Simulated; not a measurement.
# BaO (P6_3/mmc): reference runs

How does BaO come out in PBE? The cell is run as given.

All numbers are computed with an electronic-structure code; they aren't measurements. Logs are shortened: lines on timing, memory, paths and dates and some standing lists are left out, and cuts for length are marked.

## 1. The structure

The structure is hexagonal, space group P6_3/mmc (No. 194). Conventional cell: a = 3.819 Å, b = 3.819 Å, c = 6.654 Å, α = 90.00°, β = 90.00°, γ = 120.00°. Ba (site symmetry -6m2) has 6 O at 2.76 Å as nearest neighbours. O (site symmetry -3m) has 6 Ba at 2.76 Å as nearest neighbours.

The cell comes from a database or a generator and needn't be the stable form of this composition.

## 2. Single point, PBE

Contents of input.yaml:

```yaml
crystal:
  lattice:
    - [3.8186334614, 0.0, 0.0]
    - [-1.9093167307, 3.3070335853, 0.0]
    - [0.0, 0.0, 6.65419919]
  atoms:
    - { symbol: Ba, position: [0.6666666667, 0.3333333333, 0.75] }
    - { symbol: Ba, position: [0.3333333333, 0.6666666667, 0.25] }
    - { symbol: O, position: [0.0, 0.0, 0.0] }
    - { symbol: O, position: [0.0, 0.0, 0.5] }
kpoints:
  mp_grid: { grid: [8, 8, 4] }
scf:
  occupations: { method: fermi_dirac, width: 0.05 }
hamiltonian:
  xc: pbe
  pseudopotentials: { kind: all_electron, lapw: { basis_error: 0.001 } }
output:
  forces: true
  stress: true
  eigenvalues: true
  populations: true
```

Potentials or basis: all-electron LAPW, scalar-relativistic.

Started as:

```
$ dft run input.yaml --threads 2 --pin off --max-ram 6144MiB --backend cpu --events-out ev --progress --plain --runs-dir out
```

Output:

```text
Warning: RAYON_NUM_THREADS=2 ignored (pool sized by the plan → 2); use --threads N
Ba: projections on atomic orbitals take those of the free atom 1s2 2s2 2p6 3s2 3p6 3d10 4s2 4p6 4d10 5s2 5p6 6s2, of charge +0.00 (hamiltonian.pseudopotentials.projection_atoms)
O: projections on atomic orbitals take those of the free atom 1s2 2s2 2p4, of charge +0.00 (hamiltonian.pseudopotentials.projection_atoms)
LAPW: plane waves up to 7.178 Å⁻¹, error target 1.0e-3 eV per atom; small_component_spin mean_spin; O in spheres of 1.307 Å, 6 of its electrons in bands, Dirac shells []; Ba in spheres of 1.455 Å, 28 of its electrons in bands, Dirac shells [] (how accurate: hamiltonian.pseudopotentials.lapw.basis_error, Limitations)
Engine: dft, aarch64-unknown-linux-gnu
Pseudopotentials: kind: all_electron
Pseudopotential: Ba, LAPW, valence charge 28, lapw/all_electron/scalar/gaussian/Ba, Koelling and Harmon's equation, gaussian nucleus
Pseudopotential: O, LAPW, valence charge 6, lapw/all_electron/scalar/gaussian/O, Koelling and Harmon's equation, gaussian nucleus
Functional definition: PBE
  parameter kappa = 0.804
  parameter beta = 0.06672455060314922
  exchange = pbe_x(kappa = kappa, mu = beta*pi^2/3)
  correlation = pbe_c(beta = beta)
Crystal: 4 atoms, lattice volume = 84.032 Å³
Basis set: ecut = 196.28967365441898 eV, 549 PW (Γ), exchange–correlation at level 2
Bands: 41, of which v1, the nominal top of the filled ones, is band 34 counted from 1 (33 counted from 0)
Symmetry: 24 space group operations
Space group: P63/mmc (ITA 194), of the structure as read, at distance tolerance 4.4e-5 Å
k-points: 30 of 256
Non-local potential: Ba, projectors of the file, none
Non-local potential: O, projectors of the file, none
Initial density: superposition of atomic densities (chi_scale 0.1, normalization cell, long waves kept (reshape's long-wave potential 0.00 eV rms))
Initial wavefunctions: plane waves of lowest kinetic energy (no species holds an atomic orbital)
Functional: x = pbe(κ = 0.804, μ = 0.2195149727645171), c = pbe(β = 0.06672455060314922)
iter 1 solved again at ethr=9.07e-3 eV; its pass at ethr=1.00e-1 eV (dr2=6.17e0 eV) is discarded
SCF iter   1: F=—  HF=-446851.437075 eV  |F-HF|=—  |Δ(HF+E_count)|=         —  Δρ=6.27e-2  dr2=6.17e0  ethr=9.07e-3  ⟨swp⟩=2.0  Hψ=8296  notcnv=0
preconditioner: auto → Resta (q_TF=auto, 2.634 Å⁻¹)  ε∞=3.0  [insulator: Δε(μ)=5.801 eV  Ē_g=16.370 eV  σ=0.050 eV  W_gap=1.00  n_scr=22 (ndim 8)  ℏωp=22.9 eV  f_vac=0.000  D(μ)=0.00/eV (n_scr^D=0)  ε∞_Penn≈3.0]
iter 2 solved again at ethr=5.96e-4 eV; its pass at ethr=9.07e-3 eV (dr2=4.06e-1 eV) is discarded
SCF iter   2: F=—  HF=-446848.506600 eV  |F-HF|=—  |Δ(HF+E_count)|=    2.93e0  Δρ=2.05e-2  dr2=4.06e-1  ethr=5.96e-4  ⟨swp⟩=2.1  Hψ=6958  notcnv=0
SCF iter   3: F=—  HF=-446846.572990 eV  |F-HF|=—  |Δ(HF+E_count)|=    1.93e0  Δρ=2.35e-2  dr2=9.56e-1  ethr=5.96e-4  ⟨swp⟩=3.4  Hψ=4610  notcnv=0
SCF iter   4: F=—  HF=-446846.866932 eV  |F-HF|=—  |Δ(HF+E_count)|=         —  Δρ=2.10e-2  dr2=6.27e-1  ethr=5.96e-4  ⟨swp⟩=3.6  Hψ=4645  notcnv=0
the basis was enlarged: its passes take 662.6 KiB over the memory plan, 2 of 2 planned eigensolver slots
SCF iter   5: F=—  HF=-446846.375163 eV  |F-HF|=—  |Δ(HF+E_count)|=   4.92e-1  Δρ=2.75e-3  dr2=1.38e-2  ethr=5.96e-4  ⟨swp⟩=3.1  Hψ=4262  notcnv=0
SCF iter   6: F=—  HF=-446846.379002 eV  |F-HF|=—  |Δ(HF+E_count)|=   3.84e-3  Δρ=4.69e-4  dr2=3.49e-4  ethr=2.03e-5  ⟨swp⟩=2.9  Hψ=4234  notcnv=0
SCF iter   7: F=—  HF=-446846.379535 eV  |F-HF|=—  |Δ(HF+E_count)|=   5.33e-4  Δρ=3.34e-4  dr2=1.64e-4  ethr=5.14e-7  ⟨swp⟩=3.0  Hψ=4273  notcnv=0
SCF iter   8: F=—  HF=-446846.379496 eV  |F-HF|=—  |Δ(HF+E_count)|=   3.90e-5  Δρ=1.21e-4  dr2=2.45e-5  ethr=2.42e-7  ⟨swp⟩=2.8  Hψ=3992  notcnv=0
SCF iter   9: F=—  HF=-446846.379505 eV  |F-HF|=—  |Δ(HF+E_count)|=   9.13e-6  Δρ=1.85e-5  dr2=6.66e-7  ethr=3.60e-8  ⟨swp⟩=2.4  Hψ=3979  notcnv=0
SCF iter  10: F=-446846.379505 eV  HF=-446846.379505 eV  |F-HF|=2.79e-9  |Δ(HF+E_count)|=   2.36e-7  Δρ=1.98e-6  dr2=3.64e-9  ethr=9.79e-10  ⟨swp⟩=3.0  Hψ=4116  notcnv=0
SCF 1 converged in 10 iterations: F = -446846.379505 eV  dr2 = 3.64e-9
SCF converged after 10 iterations
Free energy (F): -446846.379505 eV
Harris-Foulkes:  -446846.379505 eV  (|F-HF|=2.79e-9)
Internal energy: -446846.379505 eV  (E = F + TS)
E sigma→0 (E₀):  -446846.379505 eV
Fermi energy:    12.795518 eV
--- Per-component energies (eV) ---
  E_band       = -4160.976904
  E_kinetic    = 475846.990316
  E_xc         = -11256.817157
  E_electrostatic = -911436.552665  (all electrons and nuclei)
  E_smearing   = -0.000000  (= −TS)
  E_closure    = 0.000000  (closes the sum)
  E_atoms      = -446822.607147  (free atoms, spherical and without spin; not in F)
  Σ components = -446846.379505   (vs F -446846.379505, Δ=0.00e0)
  Basis errors (estimates in eV, not in F): energy 3.9e-4 per atom: plane waves 3.5e-4 (1.8e-4 summed), levels above the bands 2.7e-44, relativity 8.6e-9, radial functions 4.9e-5, core shells 6.0e-9; eigenvalues (radial functions only) 1.0e-5; not estimated: angular momenta, meshes, grids; target (lapw.basis_error) 1.0e-3; muffin-tin radii O 1.307 Å, Ba 1.455 Å
--- Forces (eV/Å), atoms counted from 1 ---
  atom   1  Ba     0.00000000    -0.00000000     0.00000000
  atom   2  Ba     0.00000000     0.00000000     0.00000000
  atom   3  O     -0.00000000     0.00000000     0.00000000
  atom   4  O      0.00000000     0.00000000     0.00000000
  max |Σ_I F_I| component: 3.62e-31 eV/Å
--- Stress (GPa, compression-positive) ---
       -0.288798       0.000000       0.000000
        0.000000      -0.288798       0.000000
        0.000000       0.000000      -0.369492
  P = ⅓ Tr σ = -0.3157 GPa (-3.157 kbar)
--- Band table (eV; the first three rows and the last of 30) ---
  k-point 0: bands = ["-223.9210", "-223.9210", "-161.0495", "-161.0495", "-161.0495", "-161.0495", "-161.0275", "-161.0275", "-69.8388", "-69.8388", "-69.8388", "-69.8388", "-69.8187", "-69.8187", "-69.8162", "-69.8162", "-69.8162", "-69.8162", "-14.3619", "-14.1432", "-4.2428", "-3.5252", "1.0905", "1.1130", "1.1130", "1.1605", "1.1936", "1.1936", "9.4684", "10.5843", "10.5843", "10.6610", "10.6610", "11.5234", "14.7004", "15.3476", "15.7308", "16.7523", "16.7523", "17.8754", "17.8754"]
  k-point 1: bands = ["-223.9210", "-223.9210", "-161.0495", "-161.0495", "-161.0495", "-161.0495", "-161.0275", "-161.0275", "-69.8387", "-69.8387", "-69.8387", "-69.8387", "-69.8187", "-69.8187", "-69.8162", "-69.8162", "-69.8162", "-69.8162", "-14.3311", "-14.1765", "-4.1375", "-3.6298", "1.0911", "1.1249", "1.1249", "1.1415", "1.1819", "1.1819", "9.6967", "10.5815", "10.5815", "10.6356", "10.6356", "11.0985", "15.1469", "15.4359", "15.9917", "16.9909", "16.9909", "18.0914", "18.0914"]
  k-point 2: bands = ["-223.9210", "-223.9210", "-161.0495", "-161.0495", "-161.0495", "-161.0495", "-161.0275", "-161.0275", "-69.8387", "-69.8387", "-69.8387", "-69.8387", "-69.8187", "-69.8187", "-69.8162", "-69.8162", "-69.8162", "-69.8162", "-14.2550", "-14.2550", "-3.8833", "-3.8833", "1.1072", "1.1072", "1.1536", "1.1536", "1.1536", "1.1536", "10.3151", "10.3151", "10.5947", "10.5947", "10.5947", "10.5947", "15.5466", "15.5466", "17.0946", "17.0946", "17.5878", "17.5878", "17.5878"]
  k-point 29: bands = ["-223.9210", "-223.9210", "-161.0495", "-161.0495", "-161.0495", "-161.0495", "-161.0275", "-161.0275", "-69.8387", "-69.8387", "-69.8386", "-69.8386", "-69.8187", "-69.8187", "-69.8162", "-69.8162", "-69.8162", "-69.8162", "-14.0213", "-14.0213", "-3.9479", "-3.9479", "-0.0573", "-0.0573", "0.6984", "0.6984", "0.9368", "0.9368", "9.7811", "9.7811", "10.6764", "10.6764", "11.3948", "11.3948", "15.9386", "15.9386", "17.0154", "17.0154", "19.0039", "19.0039", "19.3165"]
--- Löwdin populations: 4 sites ---
  site symbol       q [e]
     0     Ba     54.2878
     1     Ba     54.2878
     2      O      9.3262
     3      O      9.3262
  spilling = 0.006031 (of n_electrons = 128.000000)
```

Run time: 11 s. Hardware: 2 threads of Arm Neoverse V2, shared host; peak memory 0.38 GiB.

Results:

```
Free energy            : -446846.3795 eV
Pressure               : -0.3 GPa
Band gap on the k mesh : 2.51 eV, indirect (least direct gap 2.56 eV)
Loewdin charges        : Ba +1.71; O -1.33 e
```

Levels at points of the mesh, in eV from the valence-band top:
| k point | band 30 | band 31 | band 32 | band 33 | band 34 | band 35 | band 36 | band 37 | band 38 | band 39 |
| --- | --- | --- | --- | --- | --- | --- | --- | --- | --- | --- |
| (0.00, 0.00, 0.00) | -0.94 | -0.94 | -0.86 | -0.86 | 0.00 | 3.18 | 3.82 | 4.21 | 5.23 | 5.23 |
| (0.00, 0.00, -0.50) | -1.21 | -0.93 | -0.93 | -0.93 | -0.93 | 4.02 | 4.02 | 5.57 | 5.57 | 6.06 |
| (0.00, -0.50, 0.00) | -1.37 | -1.08 | -0.63 | -0.26 | -0.05 | 2.51 | 4.79 | 5.01 | 7.06 | 7.36 |
| (0.00, -0.50, -0.50) | -1.06 | -1.04 | -1.04 | -0.81 | -0.81 | 3.76 | 3.76 | 5.43 | 5.43 | 8.10 |

Caveat: the atomic charges don't sum to the cell's charge; spin-orbit coupling is left out, which moves the levels of the heavy elements. A k mesh can miss the band edges.
